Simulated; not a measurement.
# AlP (F-43m): notebook

One crystal, AlP, is run at these levels: PBE0; tasks: band structure, single point, equation of state.

Program: an electronic-structure code. These are calculated values, not measurements. Logs are shortened: lines on timing, memory, paths and dates and some standing lists are left out, and cuts for length are marked.

**Measured values to compare with.**

From a printed reference work, data compilation, for a bulk crystal of AlP at 4.2 K: band gap 2.505 eV (indirect).

The runs below are set against these values where they give the same quantity.

## (1) The crystal as given

It takes space group F-43m (No. 216, cubic). The conventional cell has a = 5.451 Å, b = 5.451 Å, c = 5.451 Å, α = 90.00°, β = 90.00°, γ = 90.00°. P (site symmetry -43m) has 4 Al at 2.36 Å as nearest neighbours. Al (site symmetry -43m) has 4 P at 2.36 Å as nearest neighbours.

## (2) Band structure, PBE0

input

```
crystal:
  lattice:
    - [0.0, 2.7255, 2.7255]
    - [2.7255, 0.0, 2.7255]
    - [2.7255, 2.7255, 0.0]
  atoms:
    - { symbol: P, position: [0.75, 0.75, 0.75] }
    - { symbol: Al, position: [0.0, 0.0, 0.0] }
hamiltonian:
  xc: pbe0
  pseudopotentials: { kind: paw }
kpoints:
  mp_grid: { grid: [6, 6, 6] }
  band_path:
    path:
      - [[0.0, 0.0, 0.0], [0.5, 0.0, 0.5], [0.5, 0.25, 0.75], [0.375, 0.375, 0.75], [0.0, 0.0, 0.0], [0.5, 0.5, 0.5], [0.625, 0.25, 0.625], [0.5, 0.25, 0.75], [0.5, 0.5, 0.5], [0.375, 0.375, 0.75]]
      - [[0.625, 0.25, 0.625], [0.5, 0.0, 0.5]]
    npoints: 4
scf:
  occupations: { method: fermi_dirac, width: 0.05 }
  n_extra_bands: 6
output:
  forces: true
  stress: true
  eigenvalues: true
  fatbands: false
  write_density: true
  write_potential: true
  elf: true
  volumetric_format: npy
```

Potentials or basis: built-in PAW.

Output:

```text
Warning: output.stress: scf.convergence.dr2_threshold = 1e-7 eV (the SCF's general default) is looser than the 2e-10 eV advised for a printed stress (1e-10 eV for each atom of the cell: 2). What an SCF threshold leaves in a stress goes as its square root, and in the free energy as the threshold itself, and one threshold admits the most on a small cell: of the crystals measured, under no hybrid functional and no lock of the moments, on runs that ended without the residual-converged pass, on stresses that held no estimate of that error, the worst erred by over 100 MPa in a component at 1e-7 eV an atom and by under 5 at 1e-10. Set scf.convergence.dr2_threshold to 2e-10 eV or tighter. The threshold is an SCF's pass mark: one that does not reach it within its budget of iterations ends unconverged, or closes short of it on a stop that the run arms, and scf.convergence.dr2_threshold's page says what that costs each kind of run
Warning: output.stress: scf.exx.energy_threshold = 1e-6 eV is looser than the 2e-8 eV advised for a stress under a hybrid functional (1e-8 eV for each atom of the cell: 2). Every SCF of the exchange loop can meet its threshold on dr2 while the loop round them stops early: no threshold on dr2 bounds what that leaves in the stress. Set scf.exx.energy_threshold to 2e-8 eV or tighter. The threshold is the loop's pass mark: a loop that does not reach it within its budget of cycles ends unconverged, and scf.exx.energy_threshold's page has the law
scf.n_extra_bands = 6 over 4 filled bands (N_el = 8.0): the run solves 10 bands
GPUs: using 1 of 1 available (devices: 1).
Engine: dft, x86_64-unknown-linux-gnu
Pseudopotentials: kind: paw
Pseudopotential: P, paw, valence charge 5, recommended cutoff 420 eV (normal), P.paw
Pseudopotential: Al, paw, valence charge 3, recommended cutoff 420 eV (normal), Al.paw
Functional definition: PBE0
  parameter a = 0.25
  parameter kappa = 0.804
  parameter beta = 0.06672455060314922
  exchange = (1 - a)*pbe_x(kappa = kappa, mu = beta*pi^2/3) + a*exact_x
  correlation = pbe_c(beta = beta)
device memory: the entry about to start is reckoned to put 0.4 GiB on a device that reports 49.3 GiB free (of which the cap on the GPU budget leaves the run 18.0 GiB)
GPU FFT provider: cuFFT
GPU libraries: cuBLAS 13.8.2, cuFFT 12.4.0, cuSOLVER 12.3.4
Crystal: 2 atoms, lattice volume = 40.492 Å³
Basis set: ecut = 420 eV, 749 PW (Γ), exchange–correlation on 54×54×54 points (8 copies of the dense FFT grid, shifted against one another)
Bands: 10, of which v1, the nominal top of the filled ones, is band 4 counted from 1 (3 counted from 0)
Symmetry: 24 space group operations
Space group: F-43m (ITA 216), of the structure as read, at distance tolerance 3.4e-5 Å
k-points: 16 of 216 (time reversal used)
Non-local potential: P, projectors of the file, l = 0: 2, l = 1: 2, l = 2: 2
Non-local potential: Al, projectors of the file, l = 0: 2, l = 1: 2, l = 2: 1
PAW form: soft (Blöchl's): semilocal exchange-correlation on the pseudo side does not see the compensation charge
PAW frozen core: P, regenerated for the run's functional, and the local potential with it (the file was generated under x = pbe(κ = 0.804, μ = 0.2195149727645171), c = pbe(β = 0.06672455060314922))
PAW frozen core: Al, regenerated for the run's functional, and the local potential with it (the file was generated under x = pbe(κ = 0.804, μ = 0.2195149727645171), c = pbe(β = 0.06672455060314922))
PAW one-centre angular grid: P, 110 points (default); XC on 64 Gauss nodes
PAW one-centre angular grid: Al, 110 points (default); XC on 64 Gauss nodes
Initial density: superposition of atomic densities (neutral atoms: chi_scale 0, normalization atom), corrected by the library's trained network
Initial wavefunctions: pseudopotential atomic-orbital guess
GPU buffer pool allocated for 19683 grid points (all kernels)
GPU transforms: local potential and band sums: pruned to the plane-wave sphere, on 25×25×25
Functional: x = pbe(κ = 0.804, μ = 0.2195149727645171), c = pbe(β = 0.06672455060314922), warm-up for x = 0.75 pbe(κ = 0.804, μ = 0.2195149727645171) + 0.25 exact, c = pbe(β = 0.06672455060314922)
SCF iter   1: F=—  HF=-1294.418817 eV  |F-HF|=—  |Δ(HF+E_count)|=         —  Δρ=1.17e-3  dr2=9.51e-4  ethr=1.77e-3  ⟨swp⟩=10.4  Hψ=906  notcnv=0
preconditioner: auto → none  [insulator: Δε(μ)=1.549 eV  Ē_g=11.527 eV  σ=0.050 eV  W_gap=1.00  n_scr=8 (ndim 8)  ℏωp=16.5 eV  f_vac=0.000  D(μ)=0.00/eV (n_scr^D=0)]
iter 2 solved again at ethr=5.14e-7 eV; its pass at ethr=1.19e-5 eV (dr2=4.11e-5 eV) is discarded
SCF iter   2: F=-1294.418757 eV  HF=-1294.418715 eV  |F-HF|=4.24e-5  |Δ(HF+E_count)|=   1.02e-4  Δρ=3.49e-4  dr2=4.15e-5  ethr=5.14e-7  ⟨swp⟩=2.8  Hψ=612  notcnv=0  defer=1
SCF 1 stopped early in 2 iterations: F = -1294.418757 eV  dr2 = 4.15e-5
device memory: the entry about to start is reckoned to put 1.0 GiB on a device that reports 49.3 GiB free (of which the cap on the GPU budget leaves the run 18.0 GiB)
GPU FFT provider: cuFFT
GPU libraries: cuBLAS 13.8.2, cuFFT 12.4.0, cuSOLVER 12.3.4
Initial density: handed on by an earlier stage of this run
Initial wavefunctions: those handed on with the density
GPU buffer pool allocated for 19683 grid points (all kernels)
GPU transforms: local potential and band sums: pruned to the plane-wave sphere, on 25×25×25
Functional: x = 0.75 pbe(κ = 0.804, μ = 0.2195149727645171) + 0.25 exact, c = pbe(β = 0.06672455060314922)
Exchange kernel: α = 0.2500, full range, Wigner–Seitz truncation, v(0) = 14716.1320 eV·Å³, q-mesh 6×6×6, nearest image of the exchange supercell L = 23.13 Å, pair-density grid 15×15×15, without the augmentation charges, whose exchange is taken in its separable form by FFT convolution over the k-point mesh (sized by the pseudopotential files, 24×24×24 at the most), smooth part of the exact exchange by density-matrix convolution in up to 1.82 GiB of GPU memory as planned if the GPU has room (build and FFT work areas not counted)
Frozen-core exchange: fock
SCF iter   1: F=—  HF=-1295.784319 eV  |F-HF|=—  |Δ(HF+E_count)|=         —  Δρ=2.35e-3  dr2=2.10e-3  ethr=5.18e-6  ⟨swp⟩=7.4  Hψ=797  notcnv=0
preconditioner: auto → none  [insulator: Δε(μ)=2.891 eV  Ē_g=13.836 eV  σ=0.050 eV  W_gap=1.00  n_scr=8 (ndim 8)  ℏωp=16.5 eV  f_vac=0.000  D(μ)=0.00/eV (n_scr^D=0)]
SCF iter   2: F=—  HF=-1295.783349 eV  |F-HF|=—  |Δ(HF+E_count)|=   9.70e-4  Δρ=1.09e-3  dr2=8.51e-4  ethr=5.18e-6  ⟨swp⟩=2.9  Hψ=262  notcnv=0
SCF iter   3: F=—  HF=-1295.786552 eV  |F-HF|=—  |Δ(HF+E_count)|=   3.20e-3  Δρ=5.23e-4  dr2=1.34e-4  ethr=4.13e-6  ⟨swp⟩=3.5  Hψ=291  notcnv=0
SCF iter   4: F=—  HF=-1295.786513 eV  |F-HF|=—  |Δ(HF+E_count)|=   3.83e-5  Δρ=7.22e-5  dr2=1.65e-5  ethr=1.33e-6  ⟨swp⟩=2.2  Hψ=230  notcnv=0
SCF iter   5: F=—  HF=-1295.786590 eV  |F-HF|=—  |Δ(HF+E_count)|=   7.68e-5  Δρ=9.09e-5  dr2=4.10e-6  ethr=2.03e-8  ⟨swp⟩=4.6  Hψ=568  notcnv=0
SCF iter   6: F=-1295.786589 eV  HF=-1295.786589 eV  |F-HF|=1.91e-8  |Δ(HF+E_count)|=   1.01e-6  Δρ=7.07e-6  dr2=9.04e-7  ethr=2.03e-8  ⟨swp⟩=2.1  Hψ=229  notcnv=0
SCF 2 stopped early in 6 iterations: F = -1295.786589 eV  dr2 = 9.04e-7
hybrid outer 1: dexx = +3.912e-3 eV, tail = 2.43e-6 eV
GPU FFT provider: cuFFT
GPU libraries: cuBLAS 13.8.2, cuFFT 12.4.0, cuSOLVER 12.3.4
GPU buffer pool allocated for 19683 grid points (all kernels)
GPU transforms: local potential and band sums: pruned to the plane-wave sphere, on 25×25×25
Exchange kernel: α = 0.2500, full range, Wigner–Seitz truncation, v(0) = 14716.1320 eV·Å³, q-mesh 6×6×6, nearest image of the exchange supercell L = 23.13 Å, pair-density grid 15×15×15, without the augmentation charges, whose exchange is taken in its separable form by FFT convolution over the k-point mesh (sized by the pseudopotential files, 24×24×24 at the most), smooth part of the exact exchange by density-matrix convolution in up to 1.82 GiB of GPU memory as planned if the GPU has room (build and FFT work areas not counted)
Frozen-core exchange: fock
SCF iter   1: F=—  HF=-1295.786614 eV  |F-HF|=—  |Δ(HF+E_count)|=         —  Δρ=1.46e-5  dr2=8.79e-8  ethr=1.52e-7  ⟨swp⟩=4.2  Hψ=397  notcnv=0
preconditioner: auto → none  [insulator: Δε(μ)=2.936 eV  Ē_g=13.843 eV  σ=0.050 eV  W_gap=1.00  n_scr=8 (ndim 8)  ℏωp=16.5 eV  f_vac=0.000  D(μ)=0.00/eV (n_scr^D=0)]
SCF iter   2: F=-1295.786614 eV  HF=-1295.786614 eV  |F-HF|=2.00e-9  |Δ(HF+E_count)|=   7.99e-8  Δρ=5.06e-6  dr2=7.58e-9  ethr=8.79e-10  ⟨swp⟩=3.6  Hψ=297  notcnv=0  defer=1
SCF 3 converged in 2 iterations: F = -1295.786614 eV  dr2 = 7.58e-9
  Residual-converged pass: ⟨swp⟩=3.2  Hψ=289  notcnv=0  max |occ|·‖R‖ = 1.8e-6 eV (tolerance 2.4e-6 eV)  dr2=7.85e-9  dr2_onsite=6.42e-11  max |Δocc| = 2.2e-23
hybrid outer 2: dexx = +1.143e-7 eV, tail = 1.59e-8 eV, Δε = 1.04e-3 eV (about 8.83e-5 eV left of the loop's levels)
device memory: the entry about to start is reckoned to put 0.3 GiB on a device that reports 49.3 GiB free (of which the cap on the GPU budget leaves the run 18.0 GiB)
NSCF: frozen V_eff on 42 k-points, pencils in batches of 32, up to order 48
hybrid SCF converged: 2 outer / 8 inner (+2 warm-up), last move |dexx| = 1.14e-7 eV, tail = 1.59e-8 eV
Stability not checked: this state was not tested for a lower state beside it, because the functional holds exact exchange (a hybrid, or Hartree-Fock), whose exchange loop this test does not read (fock_operator; see scf.lower_state_search)
Free energy (F): -1295.786614 eV
Frozen-core exchange: fock
Harris-Foulkes:  -1295.786614 eV  (|F-HF|=2.00e-9)
Internal energy: -1295.786614 eV  (E = F + TS)
E sigma→0 (E₀):  -1295.786614 eV
Fermi energy:    5.734145 eV
--- Per-component energies (eV) ---
  E_band       = -5.511783
  E_kinetic    = 94.247160
  E_local      = -81.348429  (includes V_loc(G=0)·N_el)
  E_nonlocal   = 43.906460
  E_hartree    = 25.010547
  E_xc         = -78.942819
  E_vxc        = -70.503445  (∫ρ·V_xc dr)
  E_exx        = -15.144476  (= α·E_x^exact, valence–valence)
  E_paw        = -1045.725766  (= ΣΔE_a)
  E_vpaw       = -11.545335  (= ΣTr[D̂ρ^β])
  E_aug_tail   = 0.000001  (compensation charges beyond the density's cutoff)
  E_ewald      = -237.673915
  E_core_change = -0.115376  (= ΣΔE_core)
  E_smearing   = -0.000000  (= −TS)
  E_closure    = -0.000000  (closes the sum)
  Σ components = -1295.786614   (vs F -1295.786614, Δ=-2.27e-13)
--- Forces (eV/Å), atoms counted from 1 ---
  atom   1  P      0.00000000    -0.00000000     0.00000000
  atom   2  Al    -0.00000000     0.00000000     0.00000000
  max |Σ_I F_I| component: 5.55e-17 eV/Å
--- Stress (GPa, compression-positive) ---
        1.173371       0.000000      -0.000000
       -0.000000       1.173371       0.000000
       -0.000000       0.000000       1.173371
  P = ⅓ Tr σ = 1.1734 GPa (11.734 kbar)
--- Band table (eV; the first three rows and the last of 16) ---
  k-point 0: bands = ["-8.5979", "4.2652", "4.2652", "4.2652", "9.2382", "10.4922", "10.4922", "10.4922", "14.9638", "14.9638"]
  k-point 1: bands = ["-8.2605", "2.2239", "4.0004", "4.0004", "9.5305", "10.9654", "10.9654", "11.6887", "14.2644", "14.2644"]
  k-point 2: bands = ["-7.3790", "-0.5734", "3.5835", "3.5835", "8.9006", "10.9923", "10.9923", "14.0549", "15.2955", "15.2955"]
  k-point 15: bands = ["-5.9348", "-1.3591", "1.0249", "1.3182", "9.0619", "10.1969", "13.8069", "14.1922", "17.6642", "18.3944"]
```

It took 29 s on 1 × NVIDIA H100 80GB HBM3 with 2 threads of AMD EPYC 7R13 (Zen 3), shared host; peak memory 1.6 GiB.

What came out:

- Free energy: -1295.7866 eV
- Pressure: 1.2 GPa
- Band gap on the k mesh: 2.94 eV, indirect (least direct gap 4.97 eV)
- Band gap along the path: 2.94 eV, indirect (least direct gap 4.97 eV)

Levels at the corners of the path, in eV from the valence-band top:
```csv
point,band 1,band 2,band 3,band 4,band 5,band 6,band 7,band 8,band 9
Γ,-12.86,0.00,0.00,0.00,4.97,6.23,6.23,6.23,10.70
X,-10.24,-5.93,-2.35,-2.35,2.94,3.93,13.25,13.25,14.18
W,-10.18,-5.48,-3.55,-3.11,5.87,7.81,7.81,8.20,13.44
K,-10.28,-5.61,-3.81,-1.93,3.88,6.78,10.42,10.72,11.42
Γ,-12.86,0.00,0.00,0.00,4.97,6.23,6.23,6.23,10.70
L,-10.99,-6.19,-0.85,-0.85,4.38,6.47,6.47,10.03,13.57
U,-10.28,-5.61,-3.81,-1.93,3.88,6.78,10.42,10.72,11.42
W,-10.18,-5.48,-3.55,-3.11,5.87,7.81,7.81,8.20,13.44
L,-10.99,-6.19,-0.85,-0.85,4.38,6.47,6.47,10.03,13.57
K,-10.28,-5.61,-3.81,-1.93,3.88,6.78,10.42,10.72,11.42
U,-10.28,-5.61,-3.81,-1.93,3.88,6.78,10.42,10.72,11.42
X,-10.24,-5.93,-2.35,-2.35,2.94,3.93,13.25,13.25,14.18
```

Caveat: the PAW data sets come from PBE, with cores solved anew for the run's functional, which leaves a small shift of forces and pressure; the thresholds are loose for stress.

(Part 1 of 2 ends here.)
